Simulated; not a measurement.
**Zone-centre phonons of NbRu: input and output**

All numbers below come from an electronic-structure code, DFT PBEsol, scalar-relativistic, plane waves, PAW.

Launched with:
```bash
dft run input.yaml --threads 1 --pin off --max-ram 3072MiB --backend cpu --events-out ev --progress --plain --runs-dir out
```

Input (bare energies are in eV):
```yaml
crystal:
  lattice:
    - [3.0293100009, 0.0, 0.0]
    - [0.0, 3.0293100009, 0.0]
    - [0.0, 0.0, 3.3777444518]
  atoms:
    - { symbol: Nb, position: [0.0, 0.0, 0.0] }
    - { symbol: Ru, position: [0.5, 0.5, 0.5] }
basis:
  ecutwfc: 420
kpoints:
  mp_grid: { grid: [14, 14, 12] }
hamiltonian:
  xc: pbesol
scf:
  occupations: { method: fermi_dirac, width: 0.15 }
output:
  eigenvalues: true
phonons:
  method: dfpt
  eigenvectors: true
```

Results section of the output:
```
--- Phonons (Γ-DFPT): 4 representative perturbations + reference, on 448 of 2352 k-points (Σ response iterations 12) ---
  k mesh reduced under 8 symmetry operations, with k and −k counted as one. Each operation leaves every solved displacement unchanged or reverses it
  ASR residual: 1.950e-3 → 0.000e0 eV/Å²; symmetrization residual: 9.224e-6 eV/Å²
  ASR residual per site (eV/Å²): 1.75e-3 1.95e-3
  Γ frequencies (cm⁻¹): 0.00 0.00 0.00 145.09 157.09 157.09
  non-analytic LO–TO correction: not included (Born effective charges unavailable; polar crystals: no LO–TO splitting at Γ)
```

The run took 90 s on 1 thread of Arm Neoverse V2 (shared host), peak memory 1 GiB.

In a metal, frequencies and elastic constants depend on the k mesh and the smearing, soft modes and shear constants most.